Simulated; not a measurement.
**InAgP₂S₆: levels and charges under dearer methods**

A database entry relaxed whole under r2SCAN at zero pressure (P-31c, No. 163):

```xyz
20
Lattice="6.2128 0.0000 0.0000 -3.1064 5.3804 0.0000 0.0000 0.0000 13.5532" Properties=species:S:1:pos:R:3 pbc="T T T"
In    0.0000    0.0000    3.3883
In    0.0000    0.0000   10.1649
Ag    3.1064    1.7935    3.3883
Ag    0.0000    3.5870   10.1649
P     0.0000    3.5870    2.2669
P     0.0000    3.5870    4.5097
P     3.1064    1.7935   11.2863
P     3.1064    1.7935    9.0435
S     0.8990    1.8548    1.7004
S     1.0507    5.2316    1.7004
S    -1.9496    3.6745    1.7004
S     1.9496    3.6745    5.0762
S    -0.8990    1.8548    5.0762
S    -1.0507    5.2316    5.0762
S     2.2074    3.5257   11.8527
S     2.0558    0.1489   11.8527
S     5.0560    1.7059   11.8527
S     1.1568    1.7059    8.4770
S     4.0054    3.5257    8.4770
S     4.1571    0.1489    8.4770
```

Its volume is 22.65 Å³ an atom, +5.6 % against the entry's 21.44, a cell as deposited in COD (1987).

Single points on this cell with plane-wave PAW DFT (r2SCAN 500 eV, hybrids 420 eV; fermi-dirac occupations of width 0.020 eV; no moments): r2SCAN on a 6×6×2 Γ-centred mesh; r2SCAN with spin-orbit coupling on a 6×6×2 Γ-centred mesh; HSE06 on a 6×6×2 Γ-centred mesh; PBE0 on a 6×6×2 Γ-centred mesh.

Question: What does each level give for gap and charges?

Answer: The runs give:

```csv
level,"gap (eV), or kind",pressure (GPa),Bader charge of In (e),Bader charge of Ag (e),Bader charge of P (e),Bader charge of S (e)
r2SCAN,1.49,0.0,+1.42,+0.47,+1.26,-0.73
r2SCAN with spin-orbit coupling,1.48,0.0,+1.41,+0.47,+1.26,-0.73
HSE06,2.14,-0.2,+1.43,+0.46,+1.21,-0.72
PBE0,2.83,-0.3,+1.43,+0.46,+1.21,-0.72
```

Under r2SCAN the gap is 1.49 eV, over mesh and band path. HSE06 moves it by +0.65 eV and PBE0 by +1.33 eV; PBE0 keeps its exact exchange at long range, which widens the gap over HSE06's by 0.69 eV on their common mesh. Spin-orbit coupling moves the r2SCAN gap by -0.01 eV.

Caveats: the relaxation kept the start's symmetry; HSE06 is read on its mesh and at the zone's corners, PBE0 on its mesh alone; hybrid pressures are good to a few tenths of a GPa; no dispersion correction, so weakly bound layers or chains stand too far apart and gaps read wide; pressure is positive in compression.

Time and hardware: 5 timed runs behind this (inputs of 20 atoms) took 50 s to 8.8 min of wall time each (median 3.2 min), on 6 threads of Intel Xeon 6975P-C (Granite Rapids). Launch command: `dft run input.yaml --threads 6 --pin off --max-ram 14336MiB --backend cpu --events-out ev --progress --plain --runs-dir out`. The hosts were shared with other jobs. The program was a development build.
